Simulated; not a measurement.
Level of theory: DFT PBE, scalar-relativistic, plane waves, PAW. Settings: cutoff 420 eV, Γ-centred meshes spaced at most about 0.3 Å⁻¹, and about 0.25 Å⁻¹ or finer for metals (2π included), Gaussian smearing. No spin polarisation.

These are static total energies at zero pressure.

Question: Order these relaxed structures of Ti3B4 by energy, lowest first, with the energy over the lowest of them.
1.

```
Ti B
1.0
     2.85325   -3.32590    0.00000
     2.85325    3.32590    0.00000
    -0.32708    0.00000    4.18137
Ti B
3 4
Direct
  0.50138 0.50138 0.02130
  0.42866 0.95485 0.53350
  0.95485 0.42866 0.53350
  0.44213 0.44213 0.51775
  0.03141 0.73544 0.02711
  0.73544 0.03141 0.02711
  0.90610 0.90610 0.33970
```

2.

```
Ti B
1.0
    -1.51966    1.63056    6.87350
     1.51966   -1.63056    6.87350
     1.51966    1.63056   -6.87350
Ti B
3 4
Cartesian
  1.5197 0.0000 2.5456
  0.0000 1.6306 4.3279
  0.0000 0.0000 0.0000
  1.5197 0.0000 5.0633
  0.0000 1.6306 1.8102
  0.0000 0.0000 5.9889
  0.0000 0.0000 7.7581
```

3.

```
Ti B
1.0
    -2.60317    2.60317    2.63721
     2.60317   -2.60317    2.63721
     2.60317    2.60317   -2.63721
Ti B
3 4
Direct
  0.75000 0.25000 0.50000
  0.25000 0.75000 0.50000
  0.50000 0.50000 0.00000
  0.16980 0.16980 0.33960
  0.83020 0.83020 0.66040
  0.16980 0.83020 0.00000
  0.83020 0.16980 0.00000
```

Answer: 2 (0 meV/atom), 3 (474 meV/atom), 1 (788 meV/atom). Forms: cell 2 Immm; cell 3 I4/mmm; cell 1 Cm. Counting B atoms around Ti (those within 1.25 times the shortest such distance or 1.15 times the sum of covalent radii, 1.27 where that leaves under three; a plus sign parts nearer from farther groups; a slash parts the counts of unlike sites): cell 2 has Ti 7/12; cell 3 has Ti 8/4+8; cell 1 has Ti 2+5/7. Cell 2 holds B–B chains (shortest 1.77 Å); cell 3 holds B–B units of three or more atoms (shortest 1.77 Å); cell 1 holds B–B units of three or more atoms (shortest 1.64 Å). Origin: cell 1, invented, then shaken at random and relaxed again; cell 2, reached from a Materials Project cell; cell 3, invented.

Cells relaxed within their symmetry can be saddle points. Some structure types and database cells were kept out of the candidates from the start, so a known form may be missing.
